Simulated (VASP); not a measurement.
Input of a VASP 6.6.1 run:

POSCAR

```
GeI2
1.0
    4.1300000000      0.0000000000      0.0000000000
   -2.0650000000      3.5766849176      0.0000000000
    0.0000000000      0.0000000000      6.7900000000
I Ge
2 1
Direct
    0.6666666667      0.3333333333      0.7500000000
    0.3333333333      0.6666666667      0.2500000000
    0.0000000000      0.0000000000      0.0000000000
```

INCAR.step1

```
SYSTEM = GeI2
  PREC = Accurate
  ENCUT = 520
  EDIFF = 1E-6
  ISMEAR = -1
  SIGMA = 0.05
  LREAL = .FALSE.
  LASPH = .TRUE.
  NELM = 60
  ALGO = Normal
  ISIF = 2
  LWAVE = .FALSE.
  LCHARG = .TRUE.
  GGA = PE
```

Contents of KPOINTS.step1:

```
regular mesh
0
G
  6 6 3
  0 0 0
```

INCAR.step2

```
SYSTEM = GeI2
  PREC = Accurate
  ENCUT = 520
  EDIFF = 1E-6
  ISMEAR = 0
  SIGMA = 0.05
  LREAL = .FALSE.
  LASPH = .TRUE.
  NELM = 60
  ALGO = Normal
  ISIF = 2
  LWAVE = .FALSE.
  LCHARG = .FALSE.
  GGA = PE
  ICHARG = 11
```

KPOINTS.step2

```
path GMKGALHA,LM,KH
20
line-mode
reciprocal
 0.0000000000  0.0000000000  0.0000000000  G
 0.5000000000  0.0000000000  0.0000000000  M

 0.5000000000  0.0000000000  0.0000000000  M
 0.3333333333  0.3333333333  0.0000000000  K

 0.3333333333  0.3333333333  0.0000000000  K
 0.0000000000  0.0000000000  0.0000000000  G

 0.0000000000  0.0000000000  0.0000000000  G
 0.0000000000  0.0000000000  0.5000000000  A

 0.0000000000  0.0000000000  0.5000000000  A
 0.5000000000  0.0000000000  0.5000000000  L

 0.5000000000  0.0000000000  0.5000000000  L
 0.3333333333  0.3333333333  0.5000000000  H

 0.3333333333  0.3333333333  0.5000000000  H
 0.0000000000  0.0000000000  0.5000000000  A

 0.5000000000  0.0000000000  0.5000000000  L
 0.5000000000  0.0000000000  0.0000000000  M

 0.3333333333  0.3333333333  0.0000000000  K
 0.3333333333  0.3333333333  0.5000000000  H
```

Potentials or basis: VASP PAW PBE potentials, release 64 (I, Ge_d).

Launch:

```sh
$ cat potpaw_PBE.64/I/POTCAR potpaw_PBE.64/Ge_d/POTCAR > POTCAR
$ cp INCAR.step1 INCAR
$ cp KPOINTS.step1 KPOINTS
$ mpirun -np 1 vasp_std > vasp.out
$ cp INCAR.step2 INCAR
$ cp KPOINTS.step2 KPOINTS
$ mpirun -np 1 vasp_std > vasp.out
```

(1) What does it give for the band gap on the k mesh?

(2) Estimate the band gap along the path.

Answers

(1) 1.92 eV, indirect (least direct gap 2.14 eV).

(2) 1.86 eV, indirect (least direct gap 1.93 eV).

Caveat: the log is that of the step along the path at fixed density, whose energy, stress, charges and moments have no meaning; spin-orbit coupling is left out, which moves the levels of the heavy elements.

Time and hardware: the PBE band structure behind this (3 atoms in its input) took 2.4 min (wall time) on one MPI rank of Intel Xeon Platinum 8488C (Sapphire Rapids). The host was shared, so the time is rough.
